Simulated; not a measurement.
# PbSe (Clausthalite) (Fm-3m): a series of runs

One crystal, PbSe (Clausthalite), is run at these levels: rPW86-PBE; tasks: single point, equation of state.

All numbers are computed with an electronic-structure code; they aren't measurements. Logs are shortened: lines on timing, memory, paths and dates and some standing lists are left out, and cuts for length are marked.

### Step 1. Starting point

The structure is cubic, space group Fm-3m (No. 225). The conventional cell has a = 6.121 Å, b = 6.121 Å, c = 6.121 Å, α = 90.00°, β = 90.00°, γ = 90.00°. Pb (site symmetry m-3m) has 6 Se at 3.06 Å as nearest neighbours. Se (site symmetry m-3m) is surrounded by 6 Pb at 3.06 Å.

### Step 2. Single point, rPW86-PBE, 26.95 Å³/atom (volume scaled by 0.94)

Input file input.yaml:

```yaml
crystal:
  lattice:
    - [0.0, 2.9981702236, 2.9981702236]
    - [2.9981702236, 0.0, 2.9981702236]
    - [2.9981702236, 2.9981702236, 0.0]
  atoms:
    - { symbol: Pb, position: [0.0, 0.0, 0.0] }
    - { symbol: Se, position: [0.5, 0.5, 0.5] }
hamiltonian:
  xc: { exchange: rpw86, correlation: pbe }
  pseudopotentials: { kind: paw }
kpoints:
  mp_grid: { grid: [8, 8, 8] }
scf:
  occupations: { method: fermi_dirac, width: 0.05 }
output:
  forces: true
  stress: true
  eigenvalues: true
```

Potentials or basis: built-in PAW.

Launch:

```console
> dft run input.yaml --threads 2 --pin off --max-ram 5120MiB --backend cpu --events-out ev --progress --plain --runs-dir out
```

Log:

```text
Warning: RAYON_NUM_THREADS=2 ignored (pool sized by the plan → 2); use --threads N
Engine: dft, aarch64-unknown-linux-gnu
Pseudopotentials: kind: paw
Pseudopotential: Pb, paw, valence charge 14, recommended cutoff 420 eV (normal), Pb.paw
Pseudopotential: Se, paw, valence charge 16, recommended cutoff 420 eV (normal), Se.paw
Functional definition: unnamed
  exchange = rpw86_x
  correlation = pbe_c
Crystal: 2 atoms, lattice volume = 53.901 Å³
Basis set: ecut = 420 eV, 1067 PW (Γ), exchange–correlation on 60×60×60 points (8 copies of the dense FFT grid, shifted against one another)
Bands: 19, of which v1, the nominal top of the filled ones, is band 15 counted from 1 (14 counted from 0)
Symmetry: 48 space group operations
Space group: Fm-3m (ITA 225), of the structure as read, at distance tolerance 3.8e-5 Å
k-points: 29 of 512
Non-local potential: Pb, projectors of the file, l = 0: 2, l = 1: 2, l = 2: 2, l = 3: 2
Non-local potential: Se, projectors of the file, l = 0: 2, l = 1: 2, l = 2: 3, l = 3: 1
PAW form: soft (Blöchl's): semilocal exchange-correlation on the pseudo side does not see the compensation charge
PAW frozen core: Pb, regenerated for the run's functional, and the local potential with it (the file was generated under x = pbe(κ = 0.804, μ = 0.2195149727645171), c = pbe(β = 0.06672455060314922))
PAW frozen core: Se, regenerated for the run's functional, and the local potential with it (the file was generated under x = pbe(κ = 0.804, μ = 0.2195149727645171), c = pbe(β = 0.06672455060314922))
PAW one-centre angular grid: Pb, 590 points (default); XC on 96 Gauss nodes
PAW one-centre angular grid: Se, 590 points (default); XC on 64 Gauss nodes
Initial density: superposition of atomic densities (neutral atoms: chi_scale 0, normalization atom), corrected by the library's trained network
Initial wavefunctions: pseudopotential atomic-orbital guess
Functional: x = rpw86, c = pbe(β = 0.06672455060314922)
SCF iter   1: F=—  HF=-17494.053160 eV  |F-HF|=—  |Δ(HF+E_count)|=         —  Δρ=5.93e-3  dr2=1.81e-2  ethr=1.77e-3  ⟨swp⟩=5.9  Hψ=2849  notcnv=0
preconditioner: auto → none  [insulator: Δε(μ)=0.111 eV  Ē_g=15.494 eV  σ=0.050 eV  W_gap=0.50  n_scr=14 (ndim 8)  ℏωp=22.6 eV  f_vac=0.015  D(μ)=0.12/eV (n_scr^D=0)  ε∞_Penn≈3.1]
SCF iter   2: F=—  HF=-17494.045735 eV  |F-HF|=—  |Δ(HF+E_count)|=   7.42e-3  Δρ=1.23e-3  dr2=1.54e-3  ethr=6.04e-5  ⟨swp⟩=2.1  Hψ=1199  notcnv=0
SCF iter   3: F=—  HF=-17494.045004 eV  |F-HF|=—  |Δ(HF+E_count)|=   7.31e-4  Δρ=7.68e-4  dr2=2.39e-4  ethr=5.14e-6  ⟨swp⟩=2.0  Hψ=1015  notcnv=0
SCF iter   4: F=—  HF=-17494.044920 eV  |F-HF|=—  |Δ(HF+E_count)|=   8.45e-5  Δρ=3.12e-4  dr2=3.09e-5  ethr=7.97e-7  ⟨swp⟩=2.0  Hψ=685  notcnv=0
SCF iter   5: F=—  HF=-17494.044909 eV  |F-HF|=—  |Δ(HF+E_count)|=   1.04e-5  Δρ=6.67e-5  dr2=1.36e-6  ethr=1.03e-7  ⟨swp⟩=2.0  Hψ=904  notcnv=0
SCF iter   6: F=-17494.044909 eV  HF=-17494.044909 eV  |F-HF|=1.74e-8  |Δ(HF+E_count)|=   4.28e-7  Δρ=7.27e-6  dr2=1.48e-8  ethr=3.33e-10  ⟨swp⟩=3.3  Hψ=2488  notcnv=0
SCF 1 converged in 6 iterations: F = -17494.044909 eV  dr2 = 1.48e-8
SCF converged after 6 iterations
Free energy (F): -17494.044909 eV
Harris-Foulkes:  -17494.044909 eV  (|F-HF|=1.74e-8)
Internal energy: -17494.043926 eV  (E = F + TS)
E sigma→0 (E₀):  -17494.044418 eV
Entropy (-TS):   -0.000982 eV (-0.491 meV/atom)
Fermi energy:    10.311297 eV
--- Per-component energies (eV) ---
  E_band       = -394.617216
  E_kinetic    = 409.849975
  E_local      = -3419.766975  (includes V_loc(G=0)·N_el)
  E_nonlocal   = -255.028192
  E_hartree    = 1606.167619
  E_xc         = -330.382434
  E_vxc        = -232.841906  (∫ρ·V_xc dr)
  E_paw        = -12429.753651  (= ΣΔE_a)
  E_vpaw       = -109.166043  (= ΣTr[D̂ρ^β])
  E_aug_tail   = -0.000610  (compensation charges beyond the density's cutoff)
  E_ewald      = -3074.469137
  E_core_change = -0.660521  (= ΣΔE_core)
  E_smearing   = -0.000982  (= −TS)
  E_closure    = -0.000000  (closes the sum)
  Σ components = -17494.044909   (vs F -17494.044909, Δ=0.00e0)
--- Forces (eV/Å), atoms counted from 1 ---
  atom   1  Pb    -0.00000000     0.00000000     0.00000000
  atom   2  Se     0.00000000    -0.00000000     0.00000000
  max |Σ_I F_I| component: 1.31e-29 eV/Å
--- Stress (GPa, compression-positive) ---
       10.017487       0.000000       0.000000
        0.000000      10.017487      -0.000000
       -0.000000      -0.000000      10.017487
  P = ⅓ Tr σ = 10.0175 GPa (100.175 kbar)
--- Band table (eV; the first three rows and the last of 29) ---
  k-point 0: bands = ["-37.0803", "-37.0803", "-37.0770", "-37.0770", "-37.0770", "-6.7436", "-6.7436", "-6.7414", "-6.7414", "-6.7414", "-3.9777", "3.9217", "8.0403", "8.0403", "8.0403", "14.9687", "14.9687", "14.9687", "16.7074"]
  k-point 1: bands = ["-37.0803", "-37.0803", "-37.0770", "-37.0770", "-37.0770", "-6.7481", "-6.7481", "-6.7408", "-6.7355", "-6.7355", "-3.8477", "3.4414", "8.0880", "8.0880", "8.3925", "13.8729", "14.2412", "14.2412", "16.5411"]
  k-point 2: bands = ["-37.0803", "-37.0803", "-37.0770", "-37.0770", "-37.0770", "-6.7597", "-6.7597", "-6.7398", "-6.7209", "-6.7209", "-3.4883", "2.4239", "8.2263", "8.2263", "9.0572", "12.3443", "13.0446", "13.0446", "16.7650"]
  k-point 28: bands = ["-37.0803", "-37.0802", "-37.0769", "-37.0769", "-37.0768", "-6.8744", "-6.7457", "-6.7261", "-6.7261", "-6.6844", "-2.2877", "1.9091", "5.5319", "5.5319", "9.3010", "12.0083", "15.2004", "15.2004", "18.0927"]
```

Run time: 1.1 s. Hardware: 2 threads of Arm Neoverse V1, shared host; peak memory 0.33 GiB.

What came out:

```yaml
Free_energy: -17494.0449 eV
Pressure: 10.0 GPa
Band_gap_on_the_k_mesh: 0.07 eV, direct
```

Caveat: spin-orbit coupling is left out, which as a rule narrows the gap of such compounds by several tenths of an eV; the PAW data sets come from PBE, with cores solved anew for the run's functional, which leaves a small shift of forces and pressure.

### Step 3. Single point, rPW86-PBE, 27.52 Å³/atom (volume scaled by 0.96)

input.yaml: that of step 2 with these lines changed.

```diff
@@ -2,5 +2,5 @@
   lattice:
-    - [0.0, 2.9981702236, 2.9981702236]
-    - [2.9981702236, 0.0, 2.9981702236]
-    - [2.9981702236, 2.9981702236, 0.0]
+    - [0.0, 3.0192847941, 3.0192847941]
+    - [3.0192847941, 0.0, 3.0192847941]
+    - [3.0192847941, 3.0192847941, 0.0]
   atoms:
@@ -19 +19,5 @@
   eigenvalues: true
+  write_density: true
+  write_potential: true
+  elf: true
+  volumetric_format: npy
```

Potentials or basis: built-in PAW.

Launch:

```console
> dft run input.yaml --threads 2 --pin off --max-ram 5120MiB --backend cpu --events-out ev --progress --plain --runs-dir out
```

Run time: 1.4 s. Hardware: 2 threads of Arm Neoverse V1, shared host; peak memory 0.34 GiB.

Results (log left out):

```
Free energy            : -17494.1105 eV
Pressure               : 8.3 GPa
Band gap on the k mesh : 0.15 eV, direct
```

Caveat: spin-orbit coupling is left out, which as a rule narrows the gap of such compounds by several tenths of an eV; the PAW data sets come from PBE, with cores solved anew for the run's functional, which leaves a small shift of forces and pressure.

### Step 4. Single point, rPW86-PBE, 28.10 Å³/atom (volume scaled by 0.98)

Input file input.yaml:

```yaml
crystal:
  lattice:
    - [0.0, 3.0401081059, 3.0401081059]
    - [3.0401081059, 0.0, 3.0401081059]
    - [3.0401081059, 3.0401081059, 0.0]
  atoms:
    - { symbol: Pb, position: [0.0, 0.0, 0.0] }
    - { symbol: Se, position: [0.5, 0.5, 0.5] }
hamiltonian:
  xc: { exchange: rpw86, correlation: pbe }
  pseudopotentials: { kind: paw }
kpoints:
  mp_grid: { grid: [8, 8, 8] }
scf:
  occupations: { method: fermi_dirac, width: 0.05 }
output:
  forces: true
  stress: true
  eigenvalues: true
```

Launch:

```console
> dft run input.yaml --threads 2 --pin off --max-ram 5120MiB --backend cpu --events-out ev --progress --plain --runs-dir out
```

It took 1.1 s on 2 threads of Arm Neoverse V1, shared host; peak memory 0.33 GiB.

Results (log left out):

| Item | Value |
| --- | --- |
| Free energy | -17494.1648 eV |
| Pressure | 6.8 GPa |
| Band gap on the k mesh | 0.22 eV, direct |

Caveat: spin-orbit coupling is left out, which as a rule narrows the gap of such compounds by several tenths of an eV; the PAW data sets come from PBE, with cores solved anew for the run's functional, which leaves a small shift of forces and pressure.

### Step 5. Single point, rPW86-PBE, 28.67 Å³/atom

input.yaml: that of step 4 with these lines changed.

```diff
@@ -2,5 +2,5 @@
   lattice:
-    - [0.0, 3.0401081059, 3.0401081059]
-    - [3.0401081059, 0.0, 3.0401081059]
-    - [3.0401081059, 3.0401081059, 0.0]
+    - [0.0, 3.06065, 3.06065]
+    - [3.06065, 0.0, 3.06065]
+    - [3.06065, 3.06065, 0.0]
   atoms:
@@ -19 +19,5 @@
   eigenvalues: true
+  write_density: true
+  write_potential: true
+  elf: true
+  volumetric_format: npy
```

Launch:

```console
> dft run input.yaml --threads 2 --pin off --max-ram 5120MiB --backend cpu --events-out ev --progress --plain --runs-dir out
```

Run time: 1.4 s. Hardware: 2 threads of Arm Neoverse V1, shared host; peak memory 0.34 GiB.

The run converged. Its results:

* Free energy: -17494.2086 eV
* Pressure: 5.4 GPa
* Band gap on the k mesh: 0.28 eV, direct

Caveat: spin-orbit coupling is left out, which as a rule narrows the gap of such compounds by several tenths of an eV; the PAW data sets come from PBE, with cores solved anew for the run's functional, which leaves a small shift of forces and pressure.

### Step 6. Single point, rPW86-PBE, 29.24 Å³/atom (volume scaled by 1.02)

input.yaml: that of step 5 with these lines changed.

```diff
@@ -2,5 +2,5 @@
   lattice:
-    - [0.0, 3.06065, 3.06065]
-    - [3.06065, 0.0, 3.06065]
-    - [3.06065, 3.06065, 0.0]
+    - [0.0, 3.080919796, 3.080919796]
+    - [3.080919796, 0.0, 3.080919796]
+    - [3.080919796, 3.080919796, 0.0]
   atoms:
```

Potentials or basis: built-in PAW.

Launch:

```console
> dft run input.yaml --threads 2 --pin off --max-ram 5120MiB --backend cpu --events-out ev --progress --plain --runs-dir out
```

Run time: 1.4 s. Hardware: 2 threads of Arm Neoverse V1, shared host; peak memory 0.34 GiB.

It converged, with:

| Quantity | Value |
| --- | --- |
| Free energy | -17494.2430 eV |
| Pressure | 4.2 GPa |
| Band gap on the k mesh | 0.34 eV, direct |

Caveat: spin-orbit coupling is left out, which as a rule narrows the gap of such compounds by several tenths of an eV; the PAW data sets come from PBE, with cores solved anew for the run's functional, which leaves a small shift of forces and pressure.

### Step 7. Single point, rPW86-PBE, 29.82 Å³/atom (volume scaled by 1.04)

input.yaml: that of step 6 with these lines changed.

```diff
@@ -2,5 +2,5 @@
   lattice:
-    - [0.0, 3.080919796, 3.080919796]
-    - [3.080919796, 0.0, 3.080919796]
-    - [3.080919796, 3.080919796, 0.0]
+    - [0.0, 3.1009263293, 3.1009263293]
+    - [3.1009263293, 0.0, 3.1009263293]
+    - [3.1009263293, 3.1009263293, 0.0]
   atoms:
```

Launch:

```console
> dft run input.yaml --threads 2 --pin off --max-ram 5120MiB --backend cpu --events-out ev --progress --plain --runs-dir out
```

It took 1.4 s on 2 threads of Arm Neoverse V1, shared host; peak memory 0.34 GiB.

The run converged. Its results:

```
Free energy            : -17494.2689 eV
Pressure               : 3.1 GPa
Band gap on the k mesh : 0.39 eV, direct
```

Caveat: spin-orbit coupling is left out, which as a rule narrows the gap of such compounds by several tenths of an eV; the PAW data sets come from PBE, with cores solved anew for the run's functional, which leaves a small shift of forces and pressure.

### Step 8. Single point, rPW86-PBE, 30.39 Å³/atom (volume scaled by 1.06)

input.yaml: that of step 7 with these lines changed.

```diff
@@ -2,5 +2,5 @@
   lattice:
-    - [0.0, 3.1009263293, 3.1009263293]
-    - [3.1009263293, 0.0, 3.1009263293]
-    - [3.1009263293, 3.1009263293, 0.0]
+    - [0.0, 3.1206779849, 3.1206779849]
+    - [3.1206779849, 0.0, 3.1206779849]
+    - [3.1206779849, 3.1206779849, 0.0]
   atoms:
```

Launch:

```console
> dft run input.yaml --threads 2 --pin off --max-ram 5120MiB --backend cpu --events-out ev --progress --plain --runs-dir out
```

It took 1.6 s on 2 threads of Arm Neoverse V1, shared host; peak memory 0.34 GiB.

The run converged. Its results:

```
Free energy            : -17494.2870 eV
Pressure               : 2.0 GPa
Band gap on the k mesh : 0.44 eV, direct
```

Caveat: spin-orbit coupling is left out, which as a rule narrows the gap of such compounds by several tenths of an eV; the PAW data sets come from PBE, with cores solved anew for the run's functional, which leaves a small shift of forces and pressure.

### Step 9. Equation of state, rPW86-PBE

Potentials or basis: built-in PAW.

This step only gathers the single runs of the series.

Results:

```
Equilibrium volume : 31.70 Å³/atom (rough: see the caveat)
Bulk modulus       : 44 GPa (rough)
```

Energy against volume, from the lowest point:
```tsv
volume (Å³/atom)	energy (meV/atom)
26.951	121.04
27.524	88.22
28.097	61.12
28.671	39.20
29.244	22.00
29.818	9.06
30.391	0.00
```

Caveat: the potentials were made for another functional, which shifts forces and pressure; the minimum lies near or beyond the end of the volumes run.
